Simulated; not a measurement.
# Fe2O3 (Hematite) (R-3c): settings compared

One crystal, Fe2O3 (Hematite), is run at these levels: BLYP, PBE; tasks: band structure.

Program: an electronic-structure code. These are calculated values, not measurements. Logs are shortened: lines on timing, memory, paths and dates and some standing lists are left out, and cuts for length are marked.

## Step 1: The crystal as given

Symmetry: R-3c, No. 167, trigonal system. Conventional cell: a = 5.038 Å, b = 5.038 Å, c = 13.772 Å, α = 90.00°, β = 90.00°, γ = 120.00°. Fe (site symmetry 3) is surrounded by 6 O at 1.95 to 2.12 Å. O (site symmetry 2) is surrounded by 4 Fe at 1.95 to 2.12 Å.

## Step 2: Band structure, BLYP, collinear spin, ferromagnetic start

Input file input.yaml:

```yaml
crystal:
  lattice:
    - [2.519, 1.4543453281, 4.5906666667]
    - [-2.519, 1.4543453281, 4.5906666667]
    - [0.0, -2.9086906562, 4.5906666667]
  atoms:
    - { symbol: Fe, position: [0.3553, 0.3553, 0.3553], spin: 3.0 }
    - { symbol: Fe, position: [0.1447, 0.1447, 0.1447], spin: 3.0 }
    - { symbol: Fe, position: [0.6447, 0.6447, 0.6447], spin: 3.0 }
    - { symbol: Fe, position: [0.8553, 0.8553, 0.8553], spin: 3.0 }
    - { symbol: O, position: [0.5559, 0.25, 0.9441] }
    - { symbol: O, position: [0.25, 0.9441, 0.5559] }
    - { symbol: O, position: [0.9441, 0.5559, 0.25] }
    - { symbol: O, position: [0.4441, 0.75, 0.0559] }
    - { symbol: O, position: [0.75, 0.0559, 0.4441] }
    - { symbol: O, position: [0.0559, 0.4441, 0.75] }
hamiltonian:
  xc: blyp
  pseudopotentials: { kind: paw }
magnetization:
  spin_polarized: true
kpoints:
  mp_grid: { grid: [7, 7, 7] }
  band_path:
    path:
      - [[0.0, 0.0, 0.0], [0.5, 0.0, 0.0], [0.5, 0.2335768627, -0.2335768627]]
      - [[0.7664231373, 0.5, 0.2335768627], [0.5, 0.5, 0.5], [0.0, 0.0, 0.0], [0.3667884314, 0.0, -0.3667884314]]
      - [[0.6332115686, 0.3667884314, 0.0], [0.5, 0.5, 0.0], [0.6332115686, 0.6332115686, 0.2335768627], [0.5, 0.5, 0.5]]
      - [[0.5, 0.0, 0.0], [0.7664231373, 0.3667884314, 0.3667884314]]
    npoints: 10
scf:
  occupations: { method: fermi_dirac, width: 0.05 }
  n_extra_bands: 25
output:
  forces: true
  stress: true
  eigenvalues: true
  fatbands: true
```

Potentials or basis: built-in PAW.

Launch:

```bash
dft run input.yaml --threads 4 --pin off --max-ram 11264MiB --backend cpu --events-out ev --progress --plain --runs-dir out
```

Log:

```text
Warning: RAYON_NUM_THREADS=4 ignored (pool sized by the plan → 4); use --threads N
scf.n_extra_bands = 25 over 50 filled bands (N_el = 100.0): the run solves 75 bands
Engine: dft, x86_64-unknown-linux-gnu
Pseudopotentials: kind: paw
Pseudopotential: Fe, paw, valence charge 16, recommended cutoff 420 eV (normal), Fe.paw
Pseudopotential: O, paw, valence charge 6, recommended cutoff 420 eV (normal), O.paw
Functional definition: BLYP
  parameter beta = 0.0042
  parameter a = 0.04918
  parameter b = 0.132
  parameter c = 0.2533
  parameter d = 0.349
  exchange = b88_x(beta = beta)
  correlation = lyp_c(a = a, b = b, c = c, d = d)
Crystal: 10 atoms, lattice volume = 100.907 Å³
Basis set: ecut = 420 eV, 1947 PW (Γ), exchange–correlation on 80×80×80 points (8 copies of the dense FFT grid, shifted against one another)
Bands: 75, of which v1, the nominal top of the filled ones, is band 50 counted from 1 (49 counted from 0)
Symmetry: 12 space group operations
Space group: R-3c (ITA 167), of the structure as read, at distance tolerance 4.7e-5 Å
Magnetic group: BNS 167.103 (UNI 1333), of the structure as read, at distance tolerance 4.7e-5 Å
k-points: 44 of 343
Non-local potential: Fe, projectors of the file, l = 0: 3, l = 1: 2, l = 2: 3, l = 3: 1
Non-local potential: O, projectors of the file, l = 0: 2, l = 1: 2, l = 2: 1
PAW form: soft (Blöchl's): semilocal exchange-correlation on the pseudo side does not see the compensation charge
PAW frozen core: Fe, regenerated for the run's functional, and the local potential with it (the file was generated under x = pbe(κ = 0.804, μ = 0.2195149727645171), c = pbe(β = 0.06672455060314922))
PAW frozen core: O, regenerated for the run's functional, and the local potential with it (the file was generated under x = pbe(κ = 0.804, μ = 0.2195149727645171), c = pbe(β = 0.06672455060314922))
PAW one-centre angular grid: Fe, 590 points (default); XC on 64 Gauss nodes
PAW one-centre angular grid: O, 110 points (default); XC on 64 Gauss nodes
Initial density: superposition of atomic densities (chi_scale 0.1, normalization cell, long waves kept (reshape's long-wave potential 0.00 eV rms))
Starting moments: Σ|m| = 12 μB on 4 of 10 sites
Initial wavefunctions: pseudopotential atomic-orbital guess
Functional: x = b88, c = lyp
SCF iter   1: F=—  HF=-21364.771640 eV  |F-HF|=—  |Δ(HF+E_count)|=         —  Δρ=6.43e-2 (↑6.43e-2 ↓6.43e-2)  dr2=1.32e1  dr2_m=1.88e-1  M=10.725 μB ∫|m|=10.782 μB  β_m=0.30  ethr=3.10e-3  ⟨swp⟩=5.4  Hψ=23446  notcnv=0  defer=3
Mixer restart at iter 1: flushing history
[... 83 lines left out ...]
SCF iter   1: F=—  HF=-21366.189703 eV  |F-HF|=—  |Δ(HF+E_count)|=         —  Δρ=2.33e-6 (↑8.34e-7 ↓2.33e-6)  dr2=1.18e-8  dr2_m=6.23e-10  M=10.345 μB ∫|m|=10.391 μB  ethr=1.31e-11  ⟨swp⟩=1.0  Hψ=62822  notcnv=0
spin=Collinear: Kerker preconditioning applied to the charge; magnetization (m = ρ↑ − ρ↓) channel mixes plain (no charge-response kernel on spin).
SCF iter   2: F=—  HF=-21366.252265 eV  |F-HF|=—  |Δ(HF+E_count)|=   6.26e-2  Δρ=3.49e-2 (↑1.57e-2 ↓3.49e-2)  dr2=2.51e0  dr2_m=1.12e-1  M=4.068 μB ∫|m|=4.173 μB  ethr=1.00e-6  ⟨swp⟩=1.0  Hψ=32831  notcnv=0
SCF iter   3: F=—  HF=-21366.078957 eV  |F-HF|=—  |Δ(HF+E_count)|=   1.73e-1  Δρ=3.23e-3 (↑1.06e-3 ↓3.23e-3)  dr2=1.38e-2  dr2_m=2.79e-3  M=4.083 μB ∫|m|=4.200 μB  ethr=2.30e-6  ⟨swp⟩=1.0  Hψ=19172  notcnv=0
an SCF towards the filling of the open d shells in which the orbitals that avoid the neighbouring atoms hold both spins ahead of the others, with 6 of the crystal's symmetry operations given up, reached no lower state that the run goes on to. This is no proof of a minimum
WARN: an SCF from antiferromagnetic starting moments (-3.00, 3.00, -3.00, 3.00, 0.00, 0.00, 0.00, 0.00, 0.00, 0.00 Bohr magnetons, atom by atom) was not made, by what the run has read of turns of its moments that order reads lower: the deck asks for what bars it, or types moments that do (magnetization.spin_polarized, in the input reference, names some of the keys), or the run goes by scf.lower_state_search: light, the default, which as a rule tries one only behind a close that has lost an order of both signs, or on which an open d or half-filled 4f shell of a PAW file has lost a moment that was set nearer to Hund's than to what is left; or, under a Hubbard U, one that names an f shell that the input leaves bare beside given moments, or a larger moment for a shell of low spin that is given one. standard, with a start from the atoms, tries one behind each close (in a relaxation, ahead of its steps or at their end). To set out from that order, type those moments (crystal.atoms[].spin; where shells were raised to Hund's moment, beside crystal.symmetry.detect: false) under scf.lower_state_search: light. The bands of the close that named these starting moments, or of the one ahead of a search that led to it (under cold or Methfessel-Paxton smearing those of the Gaussian ahead of it) read a cost of -1018.54 meV for the turn to them, carried on from a small turn (-1018.54 by the pairs of d shells alone)
NSCF: frozen V_eff on 94 k-points
SCF converged after 2 iterations
Magnetization: 10.3452 μB (55.1726 up, 44.8274 down)
Absolute magnetization: 10.3915 μB (∫|ρ↑−ρ↓|, with the PAW one-centre terms)
Spin contamination: 0.1699 ħ² per cell (⟨S²⟩ above its minimum at these occupations)
Per-site moments (μB) at R_I (Å): [(3.098463480887766, 0.802588261669246), (3.098463480887766, 0.8025882616692461), (1.2486785086584438, 0.8025882616692464), (1.2486785086584433, 0.8025882616692465), (0.09503103023488525, 0.8025882616692465), (0.0950310302348853, 0.8025882616692464), (0.09503103023488517, 0.8025882616692465), (0.1304527515959532, 0.8025882616692461), (0.13045275159595315, 0.8025882616692461), (0.13045275159595313, 0.802588261669246)]
Free energy (F): -21366.189703 eV
Harris-Foulkes:  -21366.189703 eV  (|F-HF|=1.13e-8)
Internal energy: -21366.122773 eV  (E = F + TS)
E sigma→0 (E₀):  -21366.156238 eV
Entropy (-TS):   -0.066930 eV (-6.693 meV/atom)
Fermi energy:    11.639409 eV
--- Per-component energies (eV) ---
  E_band       = -1255.460409
  E_kinetic    = 2409.550837
  E_local      = -12164.979237  (includes V_loc(G=0)·N_el)
  E_nonlocal   = 1175.810732
  E_hartree    = 4929.380994
  E_xc         = -891.347716
  E_vxc        = -1138.829606  (∫ρ·V_xc dr)
  E_paw        = -6464.365749  (= ΣΔE_a)
  E_vpaw       = -1395.794612  (= ΣTr[D̂ρ^β])
  E_aug_tail   = 0.018682  (compensation charges beyond the density's cutoff)
  E_ewald      = -10360.247639
  E_core_change = 0.056323  (= ΣΔE_core)
  E_smearing   = -0.066930  (= −TS)
  E_closure    = -0.000000  (closes the sum)
  Σ components = -21366.189703   (vs F -21366.189703, Δ=0.00e0)
--- Forces (eV/Å), atoms counted from 1 ---
  atom   1  Fe    -0.00000000    -0.00000000    -0.54375838
  atom   2  Fe    -0.00000000     0.00000000     0.54375838
  atom   3  Fe     0.00000000     0.00000000     1.52906667
  atom   4  Fe     0.00000000    -0.00000000    -1.52906667
  atom   5  O      0.50343963     0.87198302    -0.00000000
  atom   6  O      0.50343963    -0.87198302     0.00000000
  atom   7  O     -1.00687927    -0.00000000     0.00000000
  atom   8  O      0.32391929     0.56104467    -0.00000000
  atom   9  O      0.32391929    -0.56104467     0.00000000
  atom  10  O     -0.64783858     0.00000000     0.00000000
  max |Σ_I F_I| component: 2.22e-16 eV/Å
--- Stress (GPa, compression-positive) ---
       -5.124299       0.000000       0.000000
        0.000000      -5.124299      -0.000000
        0.000000      -0.000000      -5.655672
  P = ⅓ Tr σ = -5.3014 GPa (-53.014 kbar)
--- Band table (eV; the first three rows and the last of 88) ---
  k-point 0 ↑: bands = ["-78.2526", "-78.2501", "-76.4893", "-76.4867", "-44.3784", "-44.3518", "-44.3333", "-44.3333", "-44.3306", "-44.3306", "-42.8450", "-42.8162", "-42.5058", "-42.5058", "-42.5026", "-42.5026", "-8.2808", "-6.8062", "-6.7495", "-6.7495", "-6.6737", "-6.6737", "4.1972", "5.1707", "5.1707", "5.2212", "5.2550", "5.2550", "6.0185", "6.0185", "6.0697", "6.2957", "6.2957", "7.0127", "7.5560", "7.5560", "7.5721", "8.0511", "8.2346", "8.2346", "8.5651", "8.7563", "8.7563", "9.0256", "9.0256", "9.5677", "9.7382", "9.9813", "9.9813", "10.6415", "10.6919", "10.6919", "11.0827", "11.0827", "11.3739", "11.3739", "12.5832", "12.5832", "13.0528", "13.0528", "15.8865", "19.9271", "21.8366", "22.4489", "23.1159", "23.3263", "23.3263", "23.7555", "23.7555", "23.9229", "24.1858", "24.4289", "24.4289", "25.6789", "25.6789"]
  k-point 1 ↑: bands = ["-78.2525", "-78.2502", "-76.4893", "-76.4868", "-44.3783", "-44.3520", "-44.3337", "-44.3333", "-44.3307", "-44.3302", "-42.8448", "-42.8164", "-42.5062", "-42.5057", "-42.5027", "-42.5023", "-8.2061", "-6.8485", "-6.7687", "-6.7591", "-6.6933", "-6.6803", "4.2683", "5.0120", "5.1195", "5.2443", "5.2668", "5.3170", "5.9451", "6.0421", "6.1483", "6.2382", "6.4001", "7.1807", "7.2706", "7.5513", "7.8197", "8.0417", "8.1325", "8.2954", "8.5277", "8.7093", "8.7800", "9.0675", "9.1248", "9.5310", "9.6861", "9.9229", "10.0142", "10.5492", "10.6098", "10.6581", "11.0893", "11.1624", "11.3925", "11.4787", "12.5378", "12.6025", "12.9372", "12.9602", "16.2674", "20.2328", "21.5540", "22.0003", "22.5033", "22.7106", "23.5110", "23.6366", "24.0970", "24.3129", "24.4826", "24.7149", "24.8366", "25.9177", "26.0567"]
  k-point 2 ↑: bands = ["-78.2524", "-78.2502", "-76.4892", "-76.4869", "-44.3779", "-44.3526", "-44.3340", "-44.3333", "-44.3306", "-44.3297", "-42.8443", "-42.8169", "-42.5068", "-42.5058", "-42.5026", "-42.5018", "-7.9949", "-7.0386", "-6.7972", "-6.7605", "-6.7220", "-6.6941", "4.4082", "4.9290", "4.9936", "5.2315", "5.3016", "5.3902", "5.9233", "6.0006", "6.1034", "6.4353", "6.6161", "6.9747", "7.2515", "7.5365", "7.8167", "7.9819", "8.1357", "8.2457", "8.4912", "8.7161", "8.8917", "9.1852", "9.2451", "9.5216", "9.5819", "9.8758", "10.1514", "10.3266", "10.4654", "10.6218", "11.1418", "11.2961", "11.4516", "11.6758", "12.4582", "12.5361", "12.6712", "12.7925", "17.2210", "20.6868", "21.0396", "21.2935", "21.6724", "22.4551", "23.5265", "23.8221", "23.9424", "24.3411", "24.6393", "25.7163", "25.8747", "26.3298", "26.8940"]
  k-point 43 ↓: bands = ["-74.9159", "-74.9146", "-74.3461", "-74.3447", "-41.1277", "-41.1037", "-41.0811", "-41.0808", "-41.0720", "-41.0718", "-40.5768", "-40.5767", "-40.5674", "-40.5670", "-40.5555", "-40.5302", "-7.4072", "-7.3061", "-6.5763", "-6.5340", "-6.4845", "-6.4555", "5.4124", "5.5050", "5.7819", "5.8919", "6.2290", "6.3121", "6.3371", "6.5026", "6.7326", "6.8109", "6.9640", "7.0515", "8.0715", "8.1692", "8.3514", "8.4764", "8.6425", "8.8078", "11.0916", "11.1270", "11.4714", "11.5277", "11.7372", "11.7566", "11.8793", "11.9646", "12.0619", "12.0983", "12.2953", "12.4305", "12.9055", "12.9747", "13.3587", "13.4693", "13.7522", "13.8922", "14.1821", "14.2409", "18.8749", "19.1655", "22.4224", "22.7241", "22.9760", "23.4765", "23.5733", "24.0807", "24.4230", "24.6371", "25.8010", "26.2150", "26.2482", "26.6631", "26.7024"]
```

It took 9.4 min on 4 threads of Intel Xeon at 2.70GHz, shared host; peak memory 2.8 GiB.

Results:

```
Free energy            : -21366.1897 eV
Pressure               : -5.3 GPa
Largest force          : 1.529 eV/Å
Band gap on the k mesh : none (metal or under the smearing width)
Net moment             : 10.35 μB per cell
Absolute moment        : 10.39 μB per cell
Site moments           : Fe +3.10, +1.25; O +0.10, +0.13 μB
```

Forces on the atoms (eV/Å):
```
Fe   0.000  0.000 -0.544
Fe   0.000  0.000  0.544
Fe   0.000  0.000  1.529
Fe   0.000  0.000 -1.529
O    0.503  0.872  0.000
O    0.503 -0.872  0.000
O   -1.007  0.000  0.000
O    0.324  0.561  0.000
O    0.324 -0.561  0.000
O   -0.648  0.000  0.000
```

Stress tensor (GPa, compression positive):
```
-5.12  0.00  0.00
 0.00 -5.12  0.00
 0.00  0.00 -5.66
```

Levels at the corners of the path, in eV from the Fermi level:
Spin up:
```tsv
point	band 52	band 53	band 54	band 55	band 56	band 57	band 58	band 59
Γ	-0.95	-0.56	-0.56	-0.27	-0.27	0.94	0.94	1.41
L	-1.07	-0.39	-0.38	-0.05	0.21	0.65	0.68	0.81
B1	-1.00	-0.88	-0.57	-0.22	-0.01	0.71	0.93	0.96
B	-1.00	-0.88	-0.57	-0.22	-0.01	0.71	0.93	0.96
Z	-1.13	-0.61	-0.61	0.05	0.05	0.62	0.62	1.24
Γ	-0.95	-0.56	-0.56	-0.27	-0.27	0.94	0.94	1.41
X	-1.01	-0.94	-0.42	-0.40	0.15	0.60	0.94	1.00
Q	-1.01	-0.94	-0.42	-0.40	0.15	0.60	0.94	1.00
F	-1.10	-0.98	-0.56	-0.38	0.18	0.41	1.04	1.07
P1	-1.01	-0.86	-0.49	-0.37	0.12	0.57	0.85	1.01
Z	-1.13	-0.61	-0.61	0.05	0.05	0.62	0.62	1.24
L	-1.07	-0.39	-0.38	-0.05	0.21	0.65	0.68	0.81
P	-1.01	-0.86	-0.49	-0.37	0.12	0.57	0.85	1.01
```
Spin down:
```
point  band 41  band 42  band 43  band 44  band 45  band 46  band 47  band 48  band 49  band 50
    Γ    -0.46    -0.46    -0.37    -0.37    -0.21     0.01     0.01     0.30     0.73     0.73
    L    -0.74    -0.53    -0.12    -0.09    -0.07     0.29     0.30     0.40     0.42     0.44
   B1    -0.75    -0.49    -0.37    -0.32    -0.07     0.16     0.34     0.36     0.46     0.58
    B    -0.75    -0.49    -0.37    -0.32    -0.07     0.16     0.34     0.36     0.46     0.58
    Z    -0.53    -0.53     0.00     0.00     0.06     0.06     0.22     0.40     0.40     0.40
    Γ    -0.46    -0.46    -0.37    -0.37    -0.21     0.01     0.01     0.30     0.73     0.73
    X    -0.80    -0.51    -0.37    -0.25    -0.15     0.24     0.27     0.36     0.51     0.63
    Q    -0.80    -0.51    -0.37    -0.25    -0.15     0.24     0.27     0.36     0.51     0.63
    F    -0.63    -0.57    -0.45    -0.24    -0.17     0.18     0.19     0.27     0.58     0.73
   P1    -0.66    -0.56    -0.36    -0.24    -0.06     0.23     0.28     0.29     0.47     0.58
    Z    -0.53    -0.53     0.00     0.00     0.06     0.06     0.22     0.40     0.40     0.40
    L    -0.74    -0.53    -0.12    -0.09    -0.07     0.29     0.30     0.40     0.42     0.44
    P    -0.66    -0.56    -0.36    -0.24    -0.06     0.23     0.28     0.29     0.47     0.58
```

Caveat: the magnetic or orbital state may not be the lowest; the pressure holds a Pulay correction of +0.9 GPa for the finite cutoff; semilocal functionals often make such compounds metallic where correlation or magnetic order opens a gap, which also shifts bond lengths; only a ferromagnetic start was run, and an antiferromagnetic order may lie lower in energy; the PAW data sets come from PBE, with cores solved anew for the run's functional, which leaves a small shift of forces and pressure; forces of over 1 eV/Å show positions far from the minimum, so gaps and moduli don't describe the material at rest. With open d or f shells a metallic result of BLYP can be an artefact of self-interaction; +U or a hybrid may open a gap.

[end of part 1 of 2]
